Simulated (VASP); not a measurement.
# Cr (Im-3m) in VASP: further runs, part 2 of 2

VASP 6.6.1.

### Step 3. Relaxation of cell and atoms, PBEsol, collinear spin, ferromagnetic start

File INCAR:

```
SYSTEM = Cr
  PREC = Accurate
  ENCUT = 600
  EDIFF = 1E-7
  ISMEAR = -1
  SIGMA = 0.05
  LREAL = .FALSE.
  LASPH = .TRUE.
  NELM = 120
  ALGO = Normal
  ISIF = 3
  LWAVE = .FALSE.
  LCHARG = .FALSE.
  ISPIN = 2
  MAGMOM = 3
  LORBIT = 11
  LMAXMIX = 4
  GGA = PS
  IBRION = 2
  NSW = 40
  EDIFFG = -0.005
```

File KPOINTS:

```
regular mesh
0
G
  10 10 10
  0 0 0
```

File POSCAR:

```
Cr
1.0
   -1.4844496776      1.4844496776      1.4844496776
    1.4844496776     -1.4844496776      1.4844496776
    1.4844496776      1.4844496776     -1.4844496776
Cr
1
Direct
    0.0000000000      0.0000000000      0.0000000000
```

Potentials or basis: VASP PAW PBE potentials, release 64 (Cr_pv).

Command:

```console
cat potpaw_PBE.64/Cr_pv/POTCAR > POTCAR
mpirun -np 1 vasp_std > vasp.out
```

OUTCAR:

```text
SYSTEM = Cr
   PREC = Accurate
   ENCUT = 600
   EDIFF = 1E-7
   ISMEAR = -1
   LREAL = .FALSE.
   LASPH = .TRUE.
   NELM = 120
   ISIF = 3
   ISPIN = 2
   LORBIT = 11
   GGA = PS
   IBRION = 2
   NSW = 40
   EDIFFG = -0.005

 ion  position               nearest neighbor table
   1  0.000  0.000  0.000-

  LATTYP: Found a body centered cubic cell.
 ALAT       =     2.9688993552

  Lattice vectors:

 A1 = (  -1.4844496776,   1.4844496776,   1.4844496776)
 A2 = (   1.4844496776,  -1.4844496776,   1.4844496776)
 A3 = (   1.4844496776,   1.4844496776,  -1.4844496776)

Analysis of symmetry for initial positions (statically):
=====================================================================
 Subroutine PRICEL returns:
 Original cell was already a primitive cell.

 Routine SETGRP: Setting up the symmetry group for a
 body centered cubic supercell.

 Subroutine GETGRP returns: Found 48 space group operations
 (whereof 48 operations were pure point group operations)
 out of a pool of 48 trial point group operations.

The static configuration has the point symmetry O_h .

Analysis of symmetry for dynamics (positions and initial velocities):
=====================================================================
 Subroutine PRICEL returns:
 Original cell was already a primitive cell.

 Routine SETGRP: Setting up the symmetry group for a
 body centered cubic supercell.

 Subroutine GETGRP returns: Found 48 space group operations
 (whereof 48 operations were pure point group operations)
 out of a pool of 48 trial point group operations.

The dynamic configuration has the point symmetry O_h .

Analysis of structural, dynamic, and magnetic symmetry:
=====================================================================
 Subroutine PRICEL returns:
 Original cell was already a primitive cell.

 Routine SETGRP: Setting up the symmetry group for a
 body centered cubic supercell.

 Subroutine GETGRP returns: Found 48 space group operations
[... 118 lines left out ...]
   IALGO  =     38    algorithm
   IMIX   =      4    mixing-type and parameters
     AMIX     =   0.40;   BMIX     =  1.00
     AMIX_MAG =   1.60;   BMIX_MAG =  1.00
  volume/ion in A,a.u.               =      13.08        88.30
  Fermi-wavevector in a.u.,A,eV,Ry     =   1.590559  3.005721 34.421077  2.529878
  Thomas-Fermi vector in A             =   2.689235
   LORBIT       =     11    0 simple, 1 ext, 2 COOP (PROOUT), +10 PAW based schemes
   GGA     = PS    functional components
   LHFCALC =     F    Hartree Fock is set to
   AEXX    =    0.0000 exact exchange contribution
   IVDW    =     0    specifies the selected vdW correction
   LEPSILON=     F    determine dielectric tensor
   LRPA    =     F    only Hartree local field effects (RPA)
 conjugate gradient relaxation of ions
 spin polarized calculation
  energy-cutoff  :      600.00
  volume of cell :       13.08
 maximum number of plane-waves:       466
 NGX is ok and might be reduce to    24
   NGX = 11   NGY = 11   NGZ = 11

--------------------------------------- Ionic step        1  -------------------------------------------

 number of electron      11.9999998 magnetization      -0.0001269

 number of electron      11.9999998 magnetization       0.0000059

 Free energy of the ion-electron system (eV)
  ---------------------------------------------------
  ext. energy  EPLUGINS =         0.00000000
  ---------------------------------------------------
  free energy    TOTEN  =       -10.01314094 eV

  energy without entropy =      -10.00505061  energy(sigma->0) =      -10.00909578

 E-fermi :   9.1526     XC(G=0): -13.1208

 val. band max:        9.1203649682   @ k =  -0.2000   0.3000   0.1000
 cond. band min:       9.2025810387   @ k =  -0.3000   0.3000   0.3000
 fundamental gap:      0.0822160704
 Fermi energy:         9.1526190957

 spin component 1

 k-point     1 :       0.0000    0.0000    0.0000
  band No.  band energies     occupation
      1     -33.6234      1.00000
      2     -33.6234      1.00000
      3     -33.6234      1.00000
      4       1.7352      1.00000
      5       8.3547      1.00000
      6       8.3547      1.00000
      7       8.3547      1.00000
      8      10.0676      0.00000
      9      10.0676      0.00000
     10      16.1254      0.00000
     11      30.4654      0.00000
     12      30.4654      0.00000
[... 856 lines left out ...]
 number of electron      12.0000004 magnetization       0.0000000

 number of electron      12.0000004 magnetization      -0.0000000

 Free energy of the ion-electron system (eV)
  ---------------------------------------------------
  ext. energy  EPLUGINS =         0.00000000
  ---------------------------------------------------
  free energy    TOTEN  =       -10.23848646 eV

  energy without entropy =      -10.23084929  energy(sigma->0) =      -10.23466788

 E-fermi :  11.3923     XC(G=0): -14.0519

 val. band max:       11.3409062780   @ k =   0.1000   0.1000   0.0000
 cond. band min:      11.4426771743   @ k =  -0.3000   0.3000   0.3000
 fundamental gap:      0.1017708963
 Fermi energy:        11.3923401508

 spin component 1

 k-point     1 :       0.0000    0.0000    0.0000
  band No.  band energies     occupation
      1     -31.1960      1.00000
      2     -31.1960      1.00000
      3     -31.1960      1.00000
      4       3.3391      1.00000
      5      10.3801      1.00000
      6      10.3801      1.00000
      7      10.3801      1.00000
      8      12.5064      0.00000
      9      12.5064      0.00000
     10      18.4358      0.00000
     11      33.9271      0.00000
     12      33.9271      0.00000
[... 737 lines left out ...]
  FREE ENERGIE OF THE ION-ELECTRON SYSTEM (eV)
  ---------------------------------------------------
  free  energy   TOTEN  =       -10.2384864584 eV

  energy  without entropy=      -10.2308492928  energy(sigma->0) =      -10.23466788

 reached required accuracy - stopping structural energy minimisation

 total charge

# of ion       s       p       d       tot
------------------------------------------
    1        0.443   6.438   4.253  11.135

 magnetization (x)

# of ion       s       p       d       tot
------------------------------------------
    1        0.000  -0.000   0.000   0.000
```

OSZICAR:

```text
N       E                     dE             d eps       ncg     rms          rms(c)
DAV:   1     0.876735073474E+02    0.87674E+02   -0.75068E+03  2256   0.125E+03
DAV:   2    -0.929658853166E+01   -0.96970E+02   -0.93545E+02  2280   0.308E+02
[... 48 lines left out ...]
DAV:   1    -0.102406070575E+02   -0.22180E-02   -0.27985E-02  2256   0.300E+00    0.407E-01
DAV:   2    -0.102385680201E+02    0.20390E-02   -0.56885E-03  2304   0.130E+00    0.828E-02
DAV:   3    -0.102385024856E+02    0.65534E-04   -0.12487E-04  2288   0.192E-01    0.372E-02
DAV:   4    -0.102384875471E+02    0.14939E-04   -0.21774E-05  2368   0.606E-02    0.505E-03
DAV:   5    -0.102384867682E+02    0.77886E-06   -0.39682E-07  2280   0.947E-03    0.205E-03
DAV:   6    -0.102384864377E+02    0.33046E-06   -0.62970E-09  1128   0.127E-03    0.118E-04
DAV:   7    -0.102384864584E+02   -0.20645E-07   -0.11038E-09  1128   0.508E-04
   5 F= -.10238486E+02 E0= -.10234668E+02  d E =-.225346E+00  mag=     0.0000
```

It took 42 s on 1 thread of Intel Xeon Platinum 8488C (Sapphire Rapids), shared host; peak memory 0.16 GiB.

Results:

| Quantity | Value |
| --- | --- |
| Free energy | -10.2385 eV |
| Relaxed volume | 11.14 Å³/atom |
| Relaxed cell | a = 2.437 Å, b = 2.437 Å, c = 2.437 Å, α = 109.47°, β = 109.47°, γ = 109.47° |
| Space group after relaxing (to 0.05 Å) | Im-3m (No. 229) |
| Energy gained by relaxing | 225.3 meV/atom |
| Ionic steps | 5 |
| Pressure after relaxing | 0.0 GPa |
| Band gap on the k mesh | none (metal or under the smearing width) |
| Net moment | 0.00 μB per cell |
| Valence electrons inside the program's atomic spheres | Cr 11.13 |

The path:
```
step  energy change (eV)  largest force (eV/Å)  pressure (GPa)  volume (Å³)
   1              0.0000                0.0000          -32.16        13.08
   2              0.4800                0.0000          114.37         8.71
   3             -0.2239                0.0000           -3.32        11.27
   4             -0.2252                0.0000           -0.88        11.17
   5             -0.2253                0.0000            0.03        11.14
```

Final structure:
```cif
data_structure
_symmetry_space_group_name_H-M 'P 1'
_symmetry_Int_Tables_number 1
_cell_length_a 2.4366
_cell_length_b 2.4366
_cell_length_c 2.4366
_cell_angle_alpha 109.471
_cell_angle_beta 109.471
_cell_angle_gamma 109.471
_cell_volume 11.14
loop_
_atom_site_label
_atom_site_type_symbol
_atom_site_fract_x
_atom_site_fract_y
_atom_site_fract_z
_atom_site_occupancy
Cr1 Cr 0.00000 0.00000 0.00000 1
```

Levels at points of the mesh, in eV from the Fermi level:
Spin up:
| k point | band 2 | band 3 | band 4 | band 5 | band 6 | band 7 | band 8 | band 9 | band 10 | band 11 |
| --- | --- | --- | --- | --- | --- | --- | --- | --- | --- | --- |
| (0.00, 0.00, 0.00) | -42.59 | -42.59 | -8.05 | -1.01 | -1.01 | -1.01 | 1.11 | 1.11 | 7.04 | 22.53 |
| (0.50, 0.00, 0.00) | -42.91 | -42.60 | -4.69 | -2.65 | 1.13 | 1.16 | 1.48 | 2.96 | 7.04 | 10.31 |
| (0.50, 0.50, 0.50) | -43.30 | -43.30 | -4.62 | -4.62 | 2.54 | 2.54 | 2.54 | 7.04 | 10.86 | 10.86 |
Spin down:
```
           k point  band 2  band 3  band 4  band 5  band 6  band 7  band 8  band 9  band 10  band 11
(0.00, 0.00, 0.00)  -42.59  -42.59   -8.05   -1.01   -1.01   -1.01    1.11    1.11     7.04    22.53
(0.50, 0.00, 0.00)  -42.91  -42.60   -4.69   -2.65    1.13    1.16    1.48    2.96     7.04    10.31
(0.50, 0.50, 0.50)  -43.30  -43.30   -4.62   -4.62    2.54    2.54    2.54    7.04    10.86    10.86
```

Caveat: the starting moments collapsed, and a magnetic state may lie lower; the PAW data sets were made with another functional, which shifts forces and pressure a little.

### Step 4. Relaxation of the atoms, LAK (cell strained at random at fixed volume)

File INCAR:

```
ALGO = Normal
EDIFF = 1E-7
EDIFFG = -0.005
ENCUT = 520
IBRION = 2
ISIF = 2
ISMEAR = 0
LASPH = True
LCHARG = False
LMIXTAU = True
LREAL = False
LWAVE = False
METAGGA = LAK
NELM = 150
NSW = 40
PREC = Accurate
SIGMA = 0.01
```

File KPOINTS:

```
k-points
0
Gamma
  12 12 12
```

File POSCAR:

```
Cr
1.0
   -1.5147440000      1.5130930000      1.4935950000
    1.4722900000     -1.4926380000      1.4306860000
    1.5102230000      1.4881160000     -1.4731400000
Cr
1
Direct
    0.0021880000      0.0087280000      0.0053110000
```

Command:

```console
cat potpaw_PBE.64/Cr_pv/POTCAR > POTCAR
mpirun -np 1 vasp_std > vasp.out
```

Wall time 12 min (1 thread of Intel Xeon Platinum 8375C at 2.90GHz (Ice Lake), shared host); peak memory 0.24 GiB.

Results (log left out):

| Property | Result |
| --- | --- |
| Free energy | -0.1283 eV |
| Pressure after relaxing | -21.9 GPa |
| Band gap on the k mesh | none (metal or under the smearing width) |

Stress tensor (GPa, compression positive):
```
-23.55  -0.03   1.61
 -0.03 -24.84  -1.09
  1.61  -1.09 -17.35
```

Final structure:
```cif
data_structure
_symmetry_space_group_name_H-M 'P 1'
_symmetry_Int_Tables_number 1
_cell_length_a 2.6105
_cell_length_b 2.5382
_cell_length_c 2.5817
_cell_angle_alpha 108.740
_cell_angle_beta 109.378
_cell_angle_gamma 110.789
_cell_volume 13.08
loop_
_atom_site_label
_atom_site_type_symbol
_atom_site_fract_x
_atom_site_fract_y
_atom_site_fract_z
_atom_site_occupancy
Cr1 Cr 0.00219 0.00873 0.00531 1
```

Levels at points of the mesh, in eV from the Fermi level:
```tsv
k point	band 2	band 3	band 4	band 5	band 6	band 7	band 8	band 9	band 10
(0.00, 0.00, 0.00)	-45.09	-45.07	-8.21	-0.97	-0.67	-0.54	1.46	1.66	2.54
(0.50, 0.00, 0.00)	-45.28	-45.08	-4.07	-2.19	0.41	1.44	1.91	2.32	2.48
(0.00, 0.50, 0.00)	-45.33	-45.11	-4.03	-2.14	0.86	1.35	1.79	2.34	2.57
(0.50, 0.50, 0.00)	-45.28	-45.08	-4.07	-1.97	0.34	1.25	1.79	2.32	2.50
(0.00, 0.00, 0.50)	-45.29	-45.08	-4.06	-1.97	0.39	1.24	1.78	2.33	2.50
(0.50, 0.00, 0.50)	-45.27	-45.08	-4.09	-2.28	0.33	1.53	1.97	2.32	2.46
(0.00, 0.50, 0.50)	-45.31	-45.10	-4.04	-2.12	0.66	1.35	1.82	2.33	2.53
(0.50, 0.50, 0.50)	-45.55	-45.49	-3.55	-3.48	2.06	2.17	2.29	2.32	9.49
```

Caveat: the relaxation stopped at its first step, so nothing moved; the PAW data sets were made with another functional, which shifts forces and pressure a little; the run has no spin polarisation.
